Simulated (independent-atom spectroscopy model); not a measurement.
# Photoelectron survey of NaGe₆As₆

Material: NaGe₆As₆, density 4.678 g/cm³ (from a DFT-relaxed cell). Peak areas are calculated for a homogeneous solid (computed cross sections, dipole angular factors, TPP-2M paths, tabulated binding energies of the elements, no chemical shifts). The TPP-2M gap parameter is set to 0, which shortens the paths if the solid is an insulator. At this photon energy non-dipole terms are ignored and TPP-2M is extrapolated. Listed are full shells bound by more than 14 eV, with kinetic energy above 150 eV and area above 1 % of the strongest (a doublet is listed only if both partners pass the cuts on binding and kinetic energy, and then whole if its stronger partner passes 1 %); Auger lines and the 2s levels of N, O and F are left out, and shallow levels are bands in real solids.

Conditions: photon energy 5414.7 eV, 54.7° between source and analyser.

```csv
binding energy (eV),assignment,relative intensity
29.2,Ge 3d5/2,1.2
29.8,Ge 3d3/2,0.84
41.7,As 3d,2.7
120.8,Ge 3p3/2,13.5
124.9,Ge 3p1/2,7.3
141.2,As 3p3/2,15.8
146.2,As 3p1/2,8.6
180.1,Ge 3s,16.1
204.7,As 3s,17.8
1070.8,Na 1s,6.3
1217.0,Ge 2p3/2,88.3
1248.1,Ge 2p1/2,47.5
1323.6,As 2p3/2,100.0
1359.1,As 2p1/2,53.9
1414.6,Ge 2s,84.0
1527.0,As 2s,88.6
```

Q: How do the shares of the listed intensity compare with the atomic fractions?

A: As: 52.0 % of the intensity, 46.2 % of the atoms; Ge: 46.8 % of the intensity, 46.2 % of the atoms; Na: 1.1 % of the intensity, 7.7 % of the atoms. Subshell cross sections and mean free paths differ from peak to peak.
